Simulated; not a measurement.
Sb: the change of pressure with volume scale

All results are calculated. Periodic Kohn-Sham DFT of a crystal at fixed atoms, scaled to volume_scale times the given cell; pressure positive in compression, energy less spherical unpolarised free atoms, largest_vzz the field gradient of largest size among the nuclei.

The cell before it is scaled or strained (space group Fm-3m, No. 225):
```
Sb
1.0
      0.0000     2.3050     2.3050
      2.3050     0.0000     2.3050
      2.3050     2.3050     0.0000
Sb
1
Direct
  0.00000 0.00000 0.00000
```

Settings of every row: method all-electron PAW; functional PBE; relativity scalar; k mesh 12x12x12; filling fermi-dirac; smearing width 0.05 eV; nucleus gaussian.

Atom start moment: 0 on all atoms.

Limits: no spin-orbit coupling on heavy atoms.

```csv
row,volume scale,V (Å³/atom),pressure (GPa)
1,0.94,23.023,15.372
2,0.95,23.268,14.1
3,0.96,23.513,12.896
4,0.98,24.003,10.681
5,0.99,24.248,?
6,1,24.493,8.709
7,1.01,24.738,7.807
8,1.02,24.983,6.956
9,1.04,25.473,5.391
10,1.05,25.718,4.668
11,1.06,25.963,3.979
```

Question: what pressure should row 5 give?

Worked fit of pressure. Take u = (V_r/V)^(2/3) − 1 with V_r = 24.615 Å³ an atom, which is twice the finite (Eulerian) strain; such expansions in the strain, on which the Birch-Murnaghan equation of state is built, carry the rest volume and the bulk modulus. The shown rows have u = 0.04558, 0.03823, 0.03101, 0.01693, 0.00332, -0.00332, -0.00984, -0.02258, -0.0288, -0.03492. Least squares give pressure = 8.2559 + 136.13 × u + 414.1 × u² + 571 × u³ GPa; a parabola predicts inner rows, each left out in turn, worse (root mean square 0.008 against 0.004 GPa). The rows lie off it by -0.003, 0.003, 0.003, -0.001, -0.003, -0.001, 0.000, 0.004, 0.003, -0.004, a smooth pattern that one more power would take up: the form is only approximate. The withheld row has u = 0.01006, so the fit gives 8.2559 + 136.13 × (0.01006) + 414.1 × (0.01006)² + 571 × (0.01006)³ = 9.668 GPa.

The calculation gave 9.666 GPa. The fit lies 0.002 GPa (0.018 % of the column's range) above it; its largest miss of a shown row is 0.004 GPa.

Time and hardware: 11 timed runs behind this took 1.9 to 3.6 s of wall time each (median 2.1 s), on one thread of Intel Xeon 6975P-C (Granite Rapids). Launch command: `dft run input.yaml --threads 1 --pin off --max-ram 3072MiB --backend cpu --events-out ev --progress --plain --runs-dir out`. The hosts were shared with other jobs. The program was a development build.
